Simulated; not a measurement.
# One structure, 4 elements: PbO, PbS, PbSe, TePb

Plane-wave DFT with scalar-relativistic PAW potentials, cutoff 500 eV, Γ-centred meshes chosen by cell and gap, Gaussian smearing with energies taken to zero width. Every cell was relaxed (cell and atoms) in a run of its own, within the symmetry of its start. Functional: r2SCAN.

All members share space group Fm-3m and the same sites; only the element on one set of sites changes (O, S, Se, Te). Members needn't be the stable form of their composition. Energies over the elements, where given, are against the elements' standard states in the same functional (H₂, N₂, O₂ and halogens uncorrected, Hg as a solid). The first member:

Space group Fm-3m (No. 225). a = 5.216 Å, b = 5.216 Å, c = 5.216 Å, α = 90.00°, β = 90.00°, γ = 90.00°
| atom | site | symmetry | x | y | z |
| --- | --- | --- | --- | --- | --- |
| O | 4a | m-3m | 0.0000 | 0.0000 | 0.0000 |
| Pb | 4b | m-3m | 0.5000 | 0.0000 | 0.0000 |

| compound | V (Å³/atom) | a (Å) | gap on mesh (eV) | energy over elements (eV/atom) |
| --- | --- | --- | --- | --- |
| PbO | 17.74 | 5.216 | 0.32 | -0.997 |
| PbS | 26.66 | 5.975 | 0.69 | -0.666 |
| TePb | 34.85 | 6.533 | 1.09 | -0.505 |

**Question.** Predict the member with Se.

**Answer.** V (Å³/atom) 29.49, a (Å) 6.179, gap on mesh (eV) 0.67, energy over elements (eV/atom) -0.676. Interpolating linearly in period between S and Te would give 30.76 Å³/atom (4.3 % too large) and a gap of 0.89 eV, with -0.586 eV/atom over the elements. Over the whole series the volume grows at each step down the group; the gap has no steady trend; binding against the elements is strongest for O.

Spin-orbit coupling is left out, which matters for the bands of heavy elements. For Tl, Pb and Bi spin-orbit coupling shifts energies too.

Cost: 8 timed runs behind this needed 7.8 to 41 s of wall time each (median 23 s), on 1 to 10 threads of Intel Xeon Platinum 8259CL (Skylake/Cascade Lake), where recorded. Launch command of the longest: `dft run input.yaml --threads 10 --pin off --max-ram 40960MiB --backend cpu --events-out ev --progress --plain --runs-dir out`. Some hosts were shared with other jobs. The program was a development build.
